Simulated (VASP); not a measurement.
Runs of VASP 6.6.1 on GaIr. It takes space group Pm-3m (No. 221, cubic). Conventional cell: a = 3.004 Å, b = 3.004 Å, c = 3.004 Å, α = 90.00°, β = 90.00°, γ = 90.00°. Ga (site symmetry m-3m) has 8 Ir at 2.60 Å as nearest neighbours. Ir (site symmetry m-3m) has 8 Ga at 2.60 Å as nearest neighbours. 

| cell | gap on the mesh (eV) | pressure (GPa) |
| --- | --- | --- |
| Pm-3m, 13.55 Å³/atom | none | 14.1 |
| Pm-3m, 12.83 Å³/atom | none | 31.7 |
| Pm-3m, 14.28 Å³/atom | none | 0.9 |
| Pm-3m, 14.64 Å³/atom | none | (a) |

Alike in all rows: task single point; level PBE; potentials or basis VASP PAW PBE potentials, release 64 (Ga_d, Ir); no spin polarisation; k mesh 8 × 8 × 8; cutoff (eV) 520; smearing methfessel-paxton 0.1 eV.

Q: Estimate the missing entries.

A: (a) -4.4.

Caveats: the pressure on the cell as given is tens of GPa (some runs).

A k mesh can miss the band edges, and the runs leave out spin-orbit coupling on Ga, Ir.

A gap of «none» marks a metal or a gap under the smearing width.

Timing: 4 timed runs behind this (PBE single point; inputs of 2 atoms) took 14 to 19 s of wall time each, on one MPI rank of Intel Xeon Platinum 8175M (Skylake/Cascade Lake). Launch command: `mpirun -np 1 vasp_std > vasp.out`. The hosts were shared, so the times are rough.
